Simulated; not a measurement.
**How far is PAW off for LiAg?**

```
Li Ag
1.0
     3.16800    0.00000    0.00000
     0.00000    3.16800    0.00000
     0.00000    0.00000    3.16800
Li Ag
1 1
Direct
  0.00000 0.00000 0.00000
  0.50000 0.50000 0.50000
```

Atoms are numbered in the order listed.

The geometry is COD entry 9008815, unchecked; take it as a test cell.

Levels of theory: DFT, LDA, PAW with the program's default frozen-core files, scalar-relativistic; DFT, LDA, all-electron PAW with datasets made for the crystal, scalar-relativistic; DFT, LDA, all-electron LAPW, scalar-relativistic.

For PAW: a Γ-centred 13×13×13 k mesh, Fermi–Dirac smearing of 0.05 eV, cutoff 420 eV, no spin polarisation; the PAW files were made with PBE, and the program remakes their frozen cores for this functional. The crystal-made all-electron datasets (AE datasets) take a cutoff of 260 eV at this cell. LAPW targets a basis error of 0.5 meV/atom. The runs share mesh, smearing and spin set-up. Plane-wave (PAW) pressures include the program's estimate of the Pulay term.

Stress and pressure are positive in compression.

Levels count from the Fermi level.

| quantity | PAW | AE datasets | LAPW |
| --- | --- | --- | --- |
| pressure (GPa) | -5.17 | -5.16 | -5.16 |
| highest filled level at R (eV) | -3.378 | -3.378 | -3.378 |
| lowest empty level at R (eV) | 4.290 | 4.285 | 4.285 |
| highest filled level at X (eV) | -1.305 | -1.306 | -1.306 |
| lowest empty level at X (eV) | 11.298 | 11.306 | 11.306 |

PAW's pressure differs from the LAPW value by about 0.01 GPa or less. Datasets made for the crystal and LAPW share parts of one code, so their agreement isn't an independent check.

Run times: 3 timed runs behind this (inputs of 2 atoms) took 8.1 to 18 s of wall time each, on one thread of Arm Neoverse V2. Launch command: `dft run input.yaml --threads 1 --pin off --max-ram 3072MiB --backend cpu --events-out ev --progress --plain --runs-dir out`. The hosts were shared with other jobs. The program was a development build.
